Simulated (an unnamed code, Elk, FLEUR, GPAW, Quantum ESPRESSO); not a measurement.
# TiAu: energy against volume and a worked fit

It takes space group Pm-3m (No. 221, cubic). The conventional cell has a = 3.254 Å, b = 3.254 Å, c = 3.254 Å, α = 90.00°, β = 90.00°, γ = 90.00°. Au (site symmetry m-3m) has 8 Ti at 2.82 Å as nearest neighbours. Ti (site symmetry m-3m) has 8 Au at 2.82 Å as nearest neighbours.

Measurements of this composition are mostly on another form, of space group No. 51.

The cell was scaled at fixed shape and fractions and run with Quantum ESPRESSO, GBRV 1.5 PBEsol, cutoff 612 eV; PBEsol, k mesh 8 × 8 × 8 on the cell of 2 atoms, fermi-dirac occupations of 0.05 eV, no spin polarisation, no spin-orbit coupling. Energies are those that the program minimises, any entropy of the smearing included. For a metal such a mesh isn't converged to the digits shown.

```tsv
V (Å³/atom)	energy over the lowest row (meV/atom)
16.1939	5.62
16.5384	0.00
16.8830	1.71
17.2275	9.93
17.5721	?
17.9166	43.07
18.2612	66.72
```

Fit the third-order Birch-Murnaghan form, give V0, B0 and B′, and predict the energy left open.

With y = (V0/V)^(2/3), E = E0 + (9 V0 B0/16) [(y - 1)³ B′ + (y - 1)² (6 - 4y)]. Least squares through the rows shown give V0 = 16.6247 Å³/atom, E0 = -0.23 meV, B0 = 159.7 GPa (1 eV/Å³ = 160.218 GPa) and B′ = 4.81, with a largest miss of 0.01 meV. At V = 17.5721 the form with these constants gives 23.94 meV; the run gave 23.94 meV an atom. Other set-ups at this level, from all their volumes (Å³/atom, GPa): Elk, all-electron APW+lo, large basis: V0 16.653, B0 159.6; FLEUR, all-electron, FLAPW: V0 16.655, B0 159.1; GPAW, PAW data sets generated for this functional: V0 16.774, B0 160.1; the unnamed code, all-electron LAPW, scalar-relativistic: V0 16.652, B0 159.5.

Wall times with 2 atoms in the input: PBEsol equation of state in the unnamed code, 94 s on one thread, on Arm Neoverse processors. The hosts were shared with other jobs. The unnamed code was a development build. Quantum ESPRESSO was version 7.5.
